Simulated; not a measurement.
CuWO4:

```xyz
12
Lattice="4.6964 0.0000 0.0000 0.2075 4.8692 0.0000 0.7315 0.1348 5.7810" Properties=species:S:1:pos:R:3 pbc="T T T"
W     5.2777    1.4113    4.7722
W     0.3577    3.5926    1.0088
Cu    2.6622    1.1956    1.9534
Cu    2.9732    3.8083    3.8276
O     1.0932    0.2623    0.5573
O     4.5422    4.7417    5.2237
O     1.7404    0.5483    3.5501
O     3.8950    4.4557    2.2309
O     3.8228    2.1220    0.7116
O     1.8127    2.8819    5.0694
O     4.0892    2.1178    3.7253
O     1.5463    2.8862    2.0557
```

Base run:

* Program: an electronic-structure code
* Functional: LDA
* Potentials or basis: all-electron LAPW, scalar-relativistic
* Cutoff: 587 eV (chosen from the basis error)
* Basis error allowed: 0.002 eV/atom
* k mesh: 6 × 6 × 5
* Occupations: fermi-dirac, width 0.05 eV
* Spin: no spin polarisation

Its results: band gap on the k mesh none (metal or under the smearing width); pressure -6.1 GPa; largest force 2.996 eV/Å.

The run is repeated on the same cell with these changes: functional from LDA to PBEsol. What comes out?

Band gap on the k mesh none (metal or under the smearing width); pressure -0.1 GPa; largest force 3.024 eV/Å.

PBEsol binds less tightly than LDA, so the same cell stands under more pressure.

Caveats: spin-orbit coupling is left out, which moves the levels of the heavy elements; the run has no spin polarisation; semilocal functionals often make such compounds metallic where correlation or magnetic order opens a gap, which also shifts bond lengths; forces of over 1 eV/Å show positions far from the minimum, so gaps and moduli don't describe the material at rest.

Wall times with 12 atoms in the input: PBEsol band structure, 2.1 min; LDA band structure, 2.1 min. They ran on 8 threads of Intel Xeon 6975P-C (Granite Rapids). Launch command: `dft run input.yaml --threads 8 --pin off --max-ram 24576MiB --backend cpu --events-out ev --progress --plain --runs-dir out`. The times give a sense of scale, and aren't a controlled comparison. The hosts were shared, and the program was a development build.
